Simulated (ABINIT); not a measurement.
A run of ABINIT 10.8.3 (patched build):

File run.abi:

```
# Pseudopotentials
pp_dirpath "./"
pseudos "Ti.GGA_PBE-JTH.xml, H.GGA_PBE-JTH.xml"

# Structure
acell 5.5699542495 5.5699542495 8.632534406
rprim
     1.0000000000     0.0000000000     0.0000000000
     0.0000000000     1.0000000000     0.0000000000
     0.0000000000     0.0000000000     1.0000000000
ntypat 2
znucl 22 1
natom 4
typat 1 1 2 2
xred
    -0.0047560000     0.4996170000    -0.0026870000
     0.4868990000     0.0132530000     0.4869720000
     0.0060410000    -0.0016610000     0.7625500000
    -0.0208750000    -0.0066420000     0.2492860000
chkprim 0
chksymtnons 0
tolsym 1.0e-6

# Plane-wave basis
ecut 680.284656 eV
pawecutdg 47.0

# k points
kptopt 1
ngkpt 9 9 6
nshiftk 1
shiftk 0.0 0.0 0.0

# Exchange and correlation
ixc 11

# Bands and occupations
nband 17
occopt 3
tsmear 0.05 eV

# SCF cycle
nstep 100
tolvrs 1.0e-9

# Output
iomode 3
prtwf 0
prtden 0
prteig 0
prtebands 0
enunit 1
```

Potentials or basis: JTH PAW PBE v2.0.

The run is started by

```bash
$ abinit run.abi > log 2>&1
```

Hardware: 1 thread of AMD EPYC 7R13 Processor (Zen 3), on a shared host.

Task: How long does it take, and how much memory?

Result: Wall time 2.9 min on 1 thread of AMD EPYC 7R13 Processor (Zen 3), on a shared host, peak memory 0.31 GiB. Counts: scf iterations 14, mpi ranks 1, k points 244, bands 17, plane waves 1615.
